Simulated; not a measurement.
# GaSe (R3m): reference runs

Reference runs on GaSe: the cell as given.

Program: an electronic-structure code. These are calculated values, not measurements. Logs are shortened: lines on timing, memory, paths and dates and some standing lists are left out, and cuts for length are marked.

## (1) The structure

The structure is trigonal, space group R3m (No. 160). Conventional cell: a = 3.774 Å, b = 3.774 Å, c = 26.114 Å, α = 90.00°, β = 90.00°, γ = 120.00°. Around Se (site symmetry 3m) lie 3 Ga at 2.47 Å. Around Se (site symmetry 3m) lie 3 Ga at 2.47 Å. Ga (site symmetry 3m) is surrounded by 1 Ga at 2.44 Å and 3 Se at 2.47 Å. Ga (site symmetry 3m) is surrounded by 1 Ga at 2.44 Å and 3 Se at 2.47 Å.

Measurements of this composition are mostly on another form, of space group No. 187.

## (2) Single point, PBE

Input file input.yaml:

```yaml
crystal:
  lattice:
    - [1.8870902652, 1.0895120726, 8.7046986292]
    - [-1.8870902652, 1.0895120726, 8.7046986292]
    - [0.0, -2.1790241452, 8.7046986292]
  atoms:
    - { symbol: Se, position: [0.57597467, 0.57597467, 0.57597467] }
    - { symbol: Se, position: [0.75767237, 0.75767237, 0.75767237] }
    - { symbol: Ga, position: [0.95353952, 0.95353952, 0.95353952] }
    - { symbol: Ga, position: [0.04681344, 0.04681344, 0.04681344] }
kpoints:
  mp_grid: { grid: [8, 8, 8] }
scf:
  occupations: { method: fermi_dirac, width: 0.05 }
hamiltonian:
  xc: pbe
  pseudopotentials: { kind: all_electron, lapw: { basis_error: 0.001 } }
output:
  forces: true
  stress: true
  eigenvalues: true
  populations: true
```

Potentials or basis: all-electron LAPW, scalar-relativistic.

The run is started by

```
> dft run input.yaml --threads 2 --pin off --max-ram 6144MiB --backend cpu --events-out ev --progress --plain --runs-dir out
```

Output:

```text
Warning: RAYON_NUM_THREADS=2 ignored (pool sized by the plan → 2); use --threads N
Se: projections on atomic orbitals take those of the free atom 1s2 2s2 2p6 3s2 3p6 3d10 4s2 4p4, of charge +0.00 (hamiltonian.pseudopotentials.projection_atoms)
Ga: projections on atomic orbitals take those of the free atom 1s2 2s2 2p6 3s2 3p6 3d10 4s2 4p1, of charge +0.00 (hamiltonian.pseudopotentials.projection_atoms)
LAPW: plane waves up to 9.252 Å⁻¹, error target 1.0e-3 eV per atom; small_component_spin mean_spin; Ga in spheres of 1.218 Å, 21 of its electrons in bands, Dirac shells []; Se in spheres of 1.218 Å, 24 of its electrons in bands, Dirac shells [] (how accurate: hamiltonian.pseudopotentials.lapw.basis_error, Limitations)
Engine: dft, aarch64-unknown-linux-gnu
Pseudopotentials: kind: all_electron
Pseudopotential: Se, LAPW, valence charge 24, lapw/all_electron/scalar/gaussian/Se, Koelling and Harmon's equation, gaussian nucleus
Pseudopotential: Ga, LAPW, valence charge 21, lapw/all_electron/scalar/gaussian/Ga, Koelling and Harmon's equation, gaussian nucleus
Functional definition: PBE
  parameter kappa = 0.804
  parameter beta = 0.06672455060314922
  exchange = pbe_x(kappa = kappa, mu = beta*pi^2/3)
  correlation = pbe_c(beta = beta)
Crystal: 4 atoms, lattice volume = 107.382 Å³
Basis set: ecut = 326.1397326812518 eV, 1447 PW (Γ), FFT grids on a1−a3, a2−a3, a3, exchange–correlation at level 2
Bands: 54, of which v1, the nominal top of the filled ones, is band 45 counted from 1 (44 counted from 0)
Symmetry: 6 space group operations
Space group: R3m (ITA 160), of the structure as read, at distance tolerance 4.8e-5 Å
k-points: 65 of 512 (time reversal used)
Non-local potential: Se, projectors of the file, none
Non-local potential: Ga, projectors of the file, none
Initial density: superposition of atomic densities (chi_scale 0.1, normalization cell, long waves 73 % of neutral atoms (reshape's long-wave potential 1.73 eV rms, cloud 2.42 Å wide))
Initial wavefunctions: plane waves of lowest kinetic energy (no species holds an atomic orbital)
Functional: x = pbe(κ = 0.804, μ = 0.2195149727645171), c = pbe(β = 0.06672455060314922)
iter 1 solved again at ethr=1.02e-3 eV; its pass at ethr=1.00e-1 eV (dr2=9.22e-1 eV) is discarded
SCF iter   1: F=—  HF=-238053.641045 eV  |F-HF|=—  |Δ(HF+E_count)|=         —  Δρ=2.57e-2  dr2=9.24e-1  ethr=1.02e-3  ⟨swp⟩=2.0  Hψ=21851  notcnv=0
preconditioner: auto → Resta (q_TF=auto, 2.649 Å⁻¹)  ε∞=3.0  [insulator: Δε(μ)=1.529 eV  Ē_g=15.519 eV  σ=0.050 eV  W_gap=1.00  n_scr=36 (ndim 8)  ℏωp=22.1 eV  f_vac=0.219  D(μ)=0.00/eV (n_scr^D=0)  ε∞_Penn≈3.0]
SCF iter   2: F=—  HF=-238053.423671 eV  |F-HF|=—  |Δ(HF+E_count)|=   2.17e-1  Δρ=1.37e-2  dr2=2.81e-1  ethr=1.02e-3  ⟨swp⟩=2.0  Hψ=10722  notcnv=0
SCF iter   3: F=—  HF=-238053.393386 eV  |F-HF|=—  |Δ(HF+E_count)|=   3.03e-2  Δρ=6.53e-3  dr2=6.81e-2  ethr=3.12e-4  ⟨swp⟩=2.0  Hψ=10721  notcnv=0
SCF iter   4: F=—  HF=-238053.378662 eV  |F-HF|=—  |Δ(HF+E_count)|=         —  Δρ=1.89e-3  dr2=7.06e-3  ethr=7.56e-5  ⟨swp⟩=2.0  Hψ=10294  notcnv=0
the basis was enlarged: its passes take 388.4 KiB over the memory plan, 2 of 2 planned eigensolver slots
iter 5 solved again at ethr=7.35e-7 eV; its pass at ethr=7.85e-6 eV (dr2=6.61e-4 eV) is discarded
SCF iter   5: F=—  HF=-238053.379753 eV  |F-HF|=—  |Δ(HF+E_count)|=   1.09e-3  Δρ=5.99e-4  dr2=6.61e-4  ethr=7.35e-7  ⟨swp⟩=2.0  Hψ=17668  notcnv=0
SCF iter   6: F=—  HF=-238053.380212 eV  |F-HF|=—  |Δ(HF+E_count)|=   4.58e-4  Δρ=3.01e-4  dr2=1.31e-4  ethr=7.34e-7  ⟨swp⟩=3.0  Hψ=10475  notcnv=0
SCF iter   7: F=—  HF=-238053.380431 eV  |F-HF|=—  |Δ(HF+E_count)|=   2.19e-4  Δρ=1.09e-4  dr2=1.70e-5  ethr=1.46e-7  ⟨swp⟩=3.0  Hψ=10577  notcnv=0
SCF iter   8: F=—  HF=-238053.380463 eV  |F-HF|=—  |Δ(HF+E_count)|=   3.19e-5  Δρ=3.17e-5  dr2=1.62e-6  ethr=1.89e-8  ⟨swp⟩=3.0  Hψ=10605  notcnv=0
SCF iter   9: F=—  HF=-238053.380469 eV  |F-HF|=—  |Δ(HF+E_count)|=   5.67e-6  Δρ=1.07e-5  dr2=2.13e-7  ethr=1.81e-9  ⟨swp⟩=3.0  Hψ=10698  notcnv=0
SCF iter  10: F=-238053.380469 eV  HF=-238053.380469 eV  |F-HF|=1.57e-7  |Δ(HF+E_count)|=   1.89e-7  Δρ=5.42e-6  dr2=4.37e-8  ethr=2.37e-10  ⟨swp⟩=3.0  Hψ=10509  notcnv=0
SCF 1 converged in 10 iterations: F = -238053.380469 eV  dr2 = 4.37e-8
SCF converged after 10 iterations
Free energy (F): -238053.380469 eV
Harris-Foulkes:  -238053.380469 eV  (|F-HF|=1.57e-7)
Internal energy: -238053.380469 eV  (E = F + TS)
E sigma→0 (E₀):  -238053.380469 eV
Entropy (-TS):   -0.000000 eV (-0.000 meV/atom)
Fermi energy:    7.596119 eV
--- Per-component energies (eV) ---
  E_band       = -5015.329087
  E_kinetic    = 243271.256927
  E_xc         = -8911.153502
  E_electrostatic = -472413.483893  (all electrons and nuclei)
  E_smearing   = -0.000000  (= −TS)
  E_closure    = 0.000000  (closes the sum)
  E_atoms      = -238038.233133  (free atoms, spherical and without spin; not in F)
  Σ components = -238053.380469   (vs F -238053.380469, Δ=0.00e0)
  Basis errors (estimates in eV, not in F): energy 3.7e-4 per atom: plane waves 3.3e-4 (1.9e-4 summed), levels above the bands 9.1e-71, relativity 3.1e-8, radial functions 4.0e-5, core shells 6.5e-10; eigenvalues (radial functions only) 7.2e-7; not estimated: angular momenta, meshes, grids; target (lapw.basis_error) 1.0e-3; muffin-tin radii Ga 1.218 Å, Se 1.218 Å
--- Forces (eV/Å), atoms counted from 1 ---
  atom   1  Se     0.00000000     0.00000000    -0.27073095
  atom   2  Se     0.00000000     0.00000000     0.27798893
  atom   3  Ga     0.00000000    -0.00000000     0.06127570
  atom   4  Ga     0.00000000    -0.00000000    -0.06854283
  max |Σ_I F_I| component: 9.15e-6 eV/Å
--- Stress (GPa, compression-positive) ---
        1.893516       0.000000       0.000000
        0.000000       1.893516      -0.000000
        0.000000      -0.000000       1.882406
  P = ⅓ Tr σ = 1.8898 GPa (18.898 kbar)
--- Band table (eV; the first three rows and the last of 65) ---
  k-point 0: bands = ["-200.7532", "-200.7507", "-140.2368", "-140.2368", "-140.2342", "-140.2342", "-140.1855", "-140.1833", "-136.5522", "-136.5497", "-87.3024", "-87.3024", "-87.2999", "-87.2999", "-87.2542", "-87.2381", "-40.4634", "-40.4634", "-40.4607", "-40.4607", "-40.4217", "-40.4217", "-40.4193", "-40.4193", "-40.4069", "-40.4046", "-7.8962", "-7.7656", "-7.7656", "-7.7032", "-7.7032", "-7.7016", "-7.7016", "-7.5553", "-7.5477", "-7.5477", "-6.8918", "-6.6091", "0.3454", "3.3872", "5.8626", "5.8626", "5.9722", "5.9722", "5.9965", "8.8129", "9.4337", "11.2242", "11.2242", "12.6192", "12.6192", "13.5553", "13.8008", "15.9056"]
  k-point 1: bands = ["-200.7532", "-200.7507", "-140.2368", "-140.2368", "-140.2342", "-140.2342", "-140.1855", "-140.1833", "-136.5522", "-136.5497", "-87.3024", "-87.3024", "-87.3000", "-87.2999", "-87.2542", "-87.2381", "-40.4634", "-40.4633", "-40.4607", "-40.4606", "-40.4218", "-40.4217", "-40.4193", "-40.4193", "-40.4068", "-40.4045", "-7.8982", "-7.8049", "-7.7640", "-7.7495", "-7.7055", "-7.6986", "-7.6956", "-7.5803", "-7.5487", "-7.5009", "-6.7114", "-6.4516", "0.4297", "3.2472", "4.7212", "5.1332", "5.6110", "5.7476", "6.2388", "9.5418", "10.0099", "10.8566", "11.5054", "12.2547", "13.0790", "13.5726", "13.8355", "15.6206"]
  k-point 2: bands = ["-200.7532", "-200.7507", "-140.2368", "-140.2368", "-140.2342", "-140.2342", "-140.1855", "-140.1833", "-136.5522", "-136.5497", "-87.3025", "-87.3024", "-87.3000", "-87.3000", "-87.2542", "-87.2381", "-40.4634", "-40.4631", "-40.4607", "-40.4603", "-40.4218", "-40.4217", "-40.4194", "-40.4193", "-40.4067", "-40.4044", "-7.9216", "-7.8497", "-7.8255", "-7.7620", "-7.7125", "-7.6862", "-7.6803", "-7.5908", "-7.5514", "-7.4621", "-6.2615", "-6.0467", "0.4936", "2.3637", "3.4003", "4.5970", "5.1068", "5.2858", "6.2016", "9.1668", "9.6315", "11.5493", "11.8901", "11.9148", "13.5921", "13.9794", "14.5556", "15.2395"]
  k-point 64: bands = ["-200.7532", "-200.7507", "-140.2368", "-140.2368", "-140.2342", "-140.2342", "-140.1855", "-140.1833", "-136.5522", "-136.5497", "-87.3024", "-87.3024", "-87.2999", "-87.2999", "-87.2542", "-87.2381", "-40.4634", "-40.4634", "-40.4607", "-40.4607", "-40.4217", "-40.4217", "-40.4193", "-40.4193", "-40.4069", "-40.4046", "-7.8960", "-7.7656", "-7.7656", "-7.7032", "-7.7032", "-7.7016", "-7.7016", "-7.5578", "-7.5476", "-7.5476", "-6.8470", "-6.6573", "0.4842", "2.9189", "5.8405", "5.8405", "5.9963", "5.9963", "6.8842", "8.2313", "9.4259", "11.2065", "11.2065", "12.6468", "12.6468", "12.9990", "14.9449", "15.3958"]
--- Löwdin populations: 4 sites ---
  site symbol       q [e]
     0     Se     34.0171
     1     Se     34.0160
     2     Ga     30.9236
     3     Ga     30.9230
  spilling = 0.000926 (of n_electrons = 130.000000)
```

Wall time 1.9 min (2 threads of Arm Neoverse V2, shared host); peak memory 0.82 GiB.

Results:

- Free energy: -238053.3805 eV
- Pressure: 1.9 GPa
- Largest force: 0.278 eV/Å
- Band gap on the k mesh: 1.35 eV, direct

Forces in eV/Å, atoms in the order of the input:
```
Se   0.000  0.000 -0.271
Se   0.000  0.000  0.278
Ga   0.000  0.000  0.061
Ga   0.000  0.000 -0.069
```

Levels at points of the mesh, in eV from the valence-band top:
```tsv
k point	band 41	band 42	band 43	band 44	band 45	band 46	band 47	band 48	band 49	band 50
(0.00, 0.00, 0.00)	-1.02	-1.02	-0.91	-0.91	-0.89	1.93	2.55	4.34	4.34	5.73
(0.00, 0.00, -0.50)	-3.50	-2.34	-2.13	-2.05	-1.72	1.78	2.07	4.12	4.18	5.06
(0.00, -0.50, -0.50)	-3.41	-2.38	-2.22	-2.08	-1.63	1.74	2.09	3.92	4.17	4.92
(-0.50, -0.50, -0.50)	-1.04	-1.04	-0.89	-0.89	0.00	1.35	2.54	4.32	4.32	5.76
```
